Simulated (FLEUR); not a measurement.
# Zr (P6_3/mmc) in FLEUR: a series of runs, part 2 of 2

FLEUR MaX-R8.1 (later development tree).

### 3 Equation of state, LDA, 21.88 Å³/atom (volume scaled by 0.94)

Input file inp.xml:

```xml
<?xml version="1.0" encoding="UTF-8" standalone="no"?>
<fleurInput fleurInputVersion="0.39">
   <comment>
      Zr                                                                                                  
   </comment>
   <calculationSetup>
      <cutoffs Kmax="4.1" Gmax="12.7" GmaxXC="12.7" numbands="0"/>
      <scfLoop itmax="60" minDistance="0.00001" maxIterBroyd="15" imix="Anderson" alpha="0.05" precondParam="0.0" spinf="2.0" sdNocoIR="T"/>
      <coreElectrons ctail="T" frcor="F" kcrel="0" coretail_lmax="0"/>
      <xcFunctional name="vwn" relativisticCorrections="F"/>
      <magnetism jspins="1"/>
      <soc l_soc="F" theta="0.0" phi="0.0" spav="F"/>
      <expertModes spex="0" secvar="F"/>
      <geometryOptimization l_f="F" forcealpha="1.0" forcemix="BFGS" epsdisp="0.00001" epsforce="0.00001"/>
      <ldaU l_linMix="F" mixParam="0.05" spinf="1.0"/>
   </calculationSetup>
   <cell>
      <bzIntegration valenceElectrons="24.0" mode="hist" fermiSmearingEnergy="0.00183747">
         <kPointListSelection listName="default-1"/>
         <!-- k-points included here -->
         <xi:include xmlns:xi="http://www.w3.org/2001/XInclude" href="kpts.xml"> </xi:include>
      </bzIntegration>
      <!-- symmetry operations included here -->
      <xi:include xmlns:xi="http://www.w3.org/2001/XInclude" href="sym.xml"> </xi:include>
      <bulkLattice scale="0.9795861087">
         <bravaisMatrix>
            <row-1>    6.1075948347072000     0.0000000000000000     0.0000000000000000</row-1>
            <row-2>   -3.0537974173536000     5.2893322828198945     0.0000000000000000</row-2>
            <row-3>    0.0000000000000000     0.0000000000000000     9.7264203633161994</row-3>
         </bravaisMatrix>
      </bulkLattice>
   </cell>
   <atomSpecies>
      <species name="Zirconium (Zr)" element="Zr" atomicNumber="40">
         <mtSphere radius="2.66" gridPoints="879" logIncrement="0.015"/>
         <atomicCutoffs lmax="10" lnonsphr="10"/>
         <electronConfig flipSpins="F">
            <coreConfig>(1s1/2) (2s1/2) (2p1/2) (2p3/2) (3s1/2) (3p1/2) (3p3/2) (3d3/2) (3d5/2)</coreConfig>
            <valenceConfig>(4s1/2) (4p1/2) (4p3/2) (5s1/2) (4d3/2) (4d5/2)</valenceConfig>
            <stateOccupation state="(4d3/2)" spinUp="0.400000" spinDown="0.400000"/>
            <stateOccupation state="(4d5/2)" spinUp="0.600000" spinDown="0.600000"/>
         </electronConfig>
         <energyParameters s="5" p="5" d="4" f="4"/>
         <lo type="SCLO" l="0" n="4" eDeriv="0"/>
         <lo type="SCLO" l="1" n="4" eDeriv="0"/>
         <lo type="SCLO" l="1" n="4" eDeriv="1"/>
         <lo type="SCLO" l="2" n="4" eDeriv="2"/>
         <lo type="SCLO" l="3" n="4" eDeriv="2"/>
      </species>
   </atomSpecies>
   <atomGroups>
      <atomGroup species="Zirconium (Zr)">
         <relPos label="                   1">-1.000/3.000 1.000/3.000 -1.000/4.000</relPos>
         <relPos label="                   2">1.000/3.000 -1.000/3.000 1.000/4.000</relPos>
         <force calculate="T" relaxXYZ="TTT"/>
      </atomGroup>
   </atomGroups>
   <output dos="F" band="F" slice="F">
      <checks vchk="F" cdinf="F"/>
      <bandDOS minEnergy="-.5*Htr" maxEnergy="0.5*Htr" sigma="0.015" storeEVData="T"/>
      <vacuumDOS vacdos="F" integ="F" star="F" nstars="0" locx1="0.0" locy1="0.0" locx2="0.0" locy2="0.0" nstm="0" tworkf="0.0"/>
      <unfoldingBand unfoldBand="F" supercellX="1" supercellY="1" supercellZ="1"/>
      <plotting iplot="0" polar="F">
         <plot TwoD="T" vec1="  1.0  0.0  0.0" vec2="  0.0  1.0  0.0" vec3="  0.0  0.0  1.0" zero="  0.0  0.0  0.0" file="plot"/>
      </plotting>
      <chargeDensitySlicing numkpt="0" minEigenval="0.0" maxEigenval="0.0" nnne="0" pallst="F"/>
      <specialOutput eonly="F"/>
      <moessbauerParams electricFieldGradient="T" isomerShift="T" coreHyperfine="T" valenceHyperfine="T"/>
      <magneticCircularDichroism mcd="F" energyLo="-10.0" energyUp="0.0"/>
   </output>
  <!-- We include the file relax.xml here to enable relaxations (see documentation) -->
  <xi:include xmlns:xi="http://www.w3.org/2001/XInclude" href="relax.xml"> <xi:fallback/> </xi:include>
</fleurInput>
```

Potentials or basis: all-electron, FLAPW.

Launch:

```sh
$ inpgen -f crystal.txt -profile fastHighL
$ # inp.xml edited to the form shown
$ fleur_MPI
```

The log of the run:

```text
Welcome to FLEUR        (www.flapw.de)
      MaX-Release 8.1          (www.max-centre.eu)

 ========== k-point set info ==========
 Selected k-point list: default-1
 k-point list type: mesh
 9 x 9 x 5
 Number of k points: 36

 ------------Calculation Setup---------------------------
 Number of MPI-tasks      :            1
 Number of PE/node        :            1
 Number of OMP-threads    :            1
 Most efficient MPI parallelization for:
           1           2           3           4           6           9          12          18          36
 Additional eigenvalue parallelization possible
 Number of basis functions:          421
 Approximate size of matrices (H+S) per k-point:         0.003 GB
 --------------------------------------------------------
 Iteration:     1   Distance:       4.55820475 me/bohr^3
 Iteration:     2   Distance:       4.20471811 me/bohr^3
 Iteration:     3   Distance:       1.40655372 me/bohr^3
 Iteration:     4   Distance:       0.38015806 me/bohr^3
 Iteration:     5   Distance:       0.32159580 me/bohr^3
 Iteration:     6   Distance:       0.03575444 me/bohr^3
 Iteration:     7   Distance:       0.03687196 me/bohr^3
 Iteration:     8   Distance:       0.00413206 me/bohr^3
 Iteration:     9   Distance:       0.00054303 me/bohr^3
 Iteration:    10   Distance:       0.00048306 me/bohr^3
 Iteration:    11   Distance:       0.00003811 me/bohr^3
 Iteration:    12   Distance:       0.00000954 me/bohr^3

 ********************************************************************
 Run finished successfully
 Stop message:
   all done
 ********************************************************************
```

out.xml (last iteration):

```text
<iteration numberForCurrentRun="   12" overallNumber="   12">
         <energyParameters units="Htr">
            <atomicEP atomType="1" spin="1" branch="5s" branchLowest="-1.33" branchHighest="2.08" value="0.3089016042"/>
            <atomicEP atomType="1" spin="1" branch="5p" branchLowest="-0.48" branchHighest="2.69" value="0.4224201104"/>
            <atomicEP atomType="1" spin="1" branch="4d" branchLowest="-5.78" branchHighest="0.84" value="0.4190407749"/>
            <atomicEP atomType="1" spin="1" branch="4f" branchLowest="-9.99" branchHighest="2.16" value="0.6741701769"/>
            <loAtomicEP atomType="1" spin="1" branch="4s" branchLowest="-14.18" branchHighest="-1.33" value="-1.3627106653"/>
            <loAtomicEP atomType="1" spin="1" branch="4p" branchLowest="-11.01" branchHighest="-0.48" value="-0.5609352105"/>
            <loAtomicEP atomType="1" spin="1" branch="4p" branchLowest="-11.01" branchHighest="-0.48" value="-0.5609352105"/>
            <loAtomicEP atomType="1" spin="1" branch="4d" branchLowest="-5.78" branchHighest="0.84" value="0.4181108674"/>
            <loAtomicEP atomType="1" spin="1" branch="4f" branchLowest="-9.99" branchHighest="2.16" value="0.6741724330"/>
         </energyParameters>
         <eigenvalues>
            <eigenvaluesAt spin="1" ikpt="1" k_x="0.00000000" k_y="0.00000000" k_z="0.00000000">
                      -1.3694249620       -1.3619823617       -0.5865347050       -0.5474556215       -0.5474556215
                      -0.5411039151       -0.5411039151       -0.5409080709        0.2050043053        0.2982068343
                       0.4468611236        0.4468611237        0.4533113620        0.4713703501        0.4745291423
                       0.4745291423        0.4971826273        0.4971826273        0.5890945703
            </eigenvaluesAt>
            <eigenvaluesAt spin="1" ikpt="2" k_x="0.00000000" k_y="0.00000000" k_z="0.20000000">
                      -1.3687293175       -1.3627085201       -0.5824738271       -0.5468562830       -0.5468562830
                      -0.5456065680       -0.5417177578       -0.5417177578        0.2180351800        0.2981102595
                       0.4413987102        0.4413987102        0.4436251105        0.4482949845        0.4652479992
                       0.4652479992        0.5158990238        0.5158990238        0.5921984288
            </eigenvaluesAt>
[... 37 lines left out ...]
         </allElectronCharges>
         <moessbauerParams unitsHFF="kG" unitsIS="e/bohr^3" unitsEFG="Htr/bohr^2">
            <coreIsomerShift atomType="1" isTotal="74885.36550">
               <shell n="1" l="0" isomerShift="66344.27906"/>
               <shell n="2" l="0" isomerShift="7171.46366"/>
               <shell n="2" l="1" isomerShift="104.21931"/>
               <shell n="3" l="0" isomerShift="1246.43840"/>
               <shell n="3" l="1" isomerShift="18.96506"/>
               <shell n="3" l="2" isomerShift="0.00000"/>
            </coreIsomerShift>
            <isomerShift atomType="1" nucleusRadius="0.0001063" averageDensity="75097.10456"/>
            <electricFieldGradient atomType="1" VXX="-0.26017" VYY="-0.26017" VZZ="0.52034" asymParam="0.00000">
            </electricFieldGradient>
         </moessbauerParams>
         <totalEnergy                                    value="    -7190.6534066968" units="Htr">
            <sumOfEigenvalues                            value="    -4249.4220349152">
               <coreElectrons value="-4240.0467901787"/>
               <valenceElectrons value="-9.3752447365"/>
            </sumOfEigenvalues>
            <densityCoulombPotentialIntegral value="-11384.9145253236"/>
            <densityEffectivePotentialIntegral value="-11677.6138900161"/>
            <chargeDenXCDenIntegral value="-220.8477008158"/>
            <FockExchangeEnergyValence value="0.0000000000"/>
            <FockExchangeEnergyCore value="0.0000000000"/>
            <atomTypeDependentContributions atomType="1">
               <electronNucleiInteractionDifferentMTs value="8664.1587415069"/>
               <MadelungTerm value="-41.3815568131"/>
            </atomTypeDependentContributions>
            <tkbTimesEntropy value="0.0006454742"/>
            <freeEnergy value="-7190.6540521710"/>
            <extrapolationTo0K value="-7190.6537294339"/>
         </totalEnergy>
         <densityConvergence units="me/bohr^3">
            <chargeDensity spin="1" distance="0.0000095354"/>
         </densityConvergence>
      </iteration>
```

It took 16 s on 1 thread of AMD EPYC 9R45 (Zen 5), shared host; peak memory 0.08 GiB.

What came out:

* Free energy: -195667.6648 eV
* Band gap on the k mesh: none (metal or under the smearing width)
* Valence electrons inside the program's atomic spheres: Zr 10.21 (radii Zr 2.66 bohr)

### 4 Equation of state, LDA, 22.35 Å³/atom (volume scaled by 0.96)

Edit inp.xml of step 3 so:

```diff
@@ -24,3 +24,3 @@
       <xi:include xmlns:xi="http://www.w3.org/2001/XInclude" href="sym.xml"> </xi:include>
-      <bulkLattice scale="0.9795861087">
+      <bulkLattice scale="0.9864848297">
          <bravaisMatrix>
```

Launch:

```sh
$ inpgen -f crystal.txt -profile fastHighL
$ # inp.xml edited to the form shown
$ fleur_MPI
```

Wall time 17 s (1 thread of AMD EPYC 9R45 (Zen 5), shared host); peak memory 0.08 GiB.

Results (log left out):

* Free energy: -195667.6566 eV
* Band gap on the k mesh: none (metal or under the smearing width)
* Valence electrons inside the program's atomic spheres: Zr 10.17 (radii Zr 2.66 bohr)

### 5 Equation of state, LDA, 23.28 Å³/atom

Edit inp.xml of step 4 so:

```diff
@@ -24,3 +24,3 @@
       <xi:include xmlns:xi="http://www.w3.org/2001/XInclude" href="sym.xml"> </xi:include>
-      <bulkLattice scale="0.9864848297">
+      <bulkLattice scale="1.0000000000">
          <bravaisMatrix>
```

Launch:

```sh
$ inpgen -f crystal.txt -profile fastHighL
$ # inp.xml edited to the form shown
$ fleur_MPI
```

Wall time 19 s (1 thread of AMD EPYC 9R45 (Zen 5), shared host); peak memory 0.08 GiB.

It converged, with:

```yaml
Free_energy: -195667.6059 eV
Band_gap_on_the_k_mesh: none (metal or under the smearing width)
Valence_electrons_inside_the_program's_atomic_spheres: Zr 10.11 (radii Zr 2.66 bohr)
```

### 6 Equation of state, LDA, 24.21 Å³/atom (volume scaled by 1.04)

Edit inp.xml of step 5 so:

```diff
@@ -24,3 +24,3 @@
       <xi:include xmlns:xi="http://www.w3.org/2001/XInclude" href="sym.xml"> </xi:include>
-      <bulkLattice scale="1.0000000000">
+      <bulkLattice scale="1.0131594038">
          <bravaisMatrix>
```

Potentials or basis: all-electron, FLAPW.

Launch:

```sh
$ inpgen -f crystal.txt -profile fastHighL
$ # inp.xml edited to the form shown
$ fleur_MPI
```

Run time: 21 s. Hardware: 1 thread of AMD EPYC 9R45 (Zen 5), shared host; peak memory 0.08 GiB.

It converged, with:

* Free energy: -195667.5161 eV
* Band gap on the k mesh: none (metal or under the smearing width)
* Valence electrons inside the program's atomic spheres: Zr 10.05 (radii Zr 2.66 bohr)

### 7 Equation of state, LDA, 24.68 Å³/atom (volume scaled by 1.06)

Edit inp.xml of step 6 so:

```diff
@@ -24,3 +24,3 @@
       <xi:include xmlns:xi="http://www.w3.org/2001/XInclude" href="sym.xml"> </xi:include>
-      <bulkLattice scale="1.0131594038">
+      <bulkLattice scale="1.0196128224">
          <bravaisMatrix>
```

Launch:

```sh
$ inpgen -f crystal.txt -profile fastHighL
$ # inp.xml edited to the form shown
$ fleur_MPI
```

Run time: 21 s. Hardware: 1 thread of AMD EPYC 9R45 (Zen 5), shared host; peak memory 0.08 GiB.

The run converged. Its results:

```yaml
Free_energy: -195667.4586 eV
Band_gap_on_the_k_mesh: none (metal or under the smearing width)
Valence_electrons_inside_the_program's_atomic_spheres: Zr 10.03 (radii Zr 2.66 bohr)
```

### 8 Equation of state, LDA

No new run: the results of the series are fitted here.

What came out:

| Quantity | Value |
| --- | --- |
| Equilibrium volume | 21.81 Å³/atom (rough: see the caveat) |
| Bulk modulus at fixed shape and positions | 105 GPa (rough) |

Energy against volume, from the lowest point:
```tsv
volume (Å³/atom)	energy (meV/atom)
21.884	0.00
22.350	4.11
23.281	29.42
24.212	74.33
24.678	103.09
```

Caveat: the minimum lies near or beyond the end of the volumes run; the cell was scaled at fixed shape and fractional positions, which overstates the stiffness of a crystal with free parameters, most of all of layers and chains.
